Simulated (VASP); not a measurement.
Wanted: the native input for a VASP 6.6.1 run.

```yaml
Task: relaxation of cell and atoms
Functional: PBEsol
Potentials_or_basis: VASP PAW PBE potentials, release 64 (Se, Li_sv)
Cutoff: 600 eV
k_mesh: 8 × 8 × 8
Occupations: fermi-dirac, width 0.05 eV
Spin: no spin polarisation
Further_INCAR_settings: ALGO = Fast; EDIFF = 1e-06; IBRION = 2; EDIFFG = -0.02; NSW = 40; ISIF = 3
```

The structure of Li2Se lies in POSCAR:

```
Li2Se
1.0
    0.0000000000      3.0025000000      3.0025000000
    3.0025000000      0.0000000000      3.0025000000
    3.0025000000      3.0025000000      0.0000000000
Se Li
1 2
Direct
    0.0000000000      0.0000000000      0.0000000000
    0.7500000000      0.7500000000      0.7500000000
    0.2500000000      0.2500000000      0.2500000000
```

The input as run:

INCAR

```
SYSTEM = Li2Se
PREC = Accurate ; ENCUT = 600
EDIFF = 1E-6 ; ISMEAR = -1
SIGMA = 0.05 ; LREAL = .FALSE.
LASPH = .TRUE. ; NELM = 60
ALGO = Fast ; ISIF = 3
LWAVE = .FALSE. ; LCHARG = .FALSE.
GGA = PS ; IBRION = 2
NSW = 40 ; EDIFFG = -0.02
```

KPOINTS

```
regular mesh
0
G
  8 8 8
  0 0 0
```

Potentials or basis: VASP PAW PBE potentials, release 64 (Se, Li_sv).

The run is started by

```console
$ cat potpaw_PBE.64/Se/POTCAR potpaw_PBE.64/Li_sv/POTCAR > POTCAR
$ mpirun -np 1 vasp_std > vasp.out
```

Results of the run:

- Relaxed volume: 17.52 Å³/atom
- Relaxed cell: a = 4.204 Å, b = 4.204 Å, c = 4.204 Å, α = 60.00°, β = 60.00°, γ = 60.00°
- Space group after relaxing (to 0.05 Å): Fm-3m (No. 225)
- Energy gained by relaxing: 1.7 meV/atom
- Ionic steps: 3
- Pressure after relaxing: 0.0 GPa
- Band gap on the k mesh: 2.81 eV, indirect (least direct gap 3.37 eV)

Caveat: the cutoff is under 1.25 times the usual one of these potentials, so pressure, stress and relaxed cells hold a basis-set (Pulay) error; the PAW data sets were made with another functional, which shifts forces and pressure a little.

Run time: 30 s on 1 thread of Intel(R) Xeon(R) 6975P-C (Granite Rapids), with other jobs on the host, peak memory 0.22 GiB.
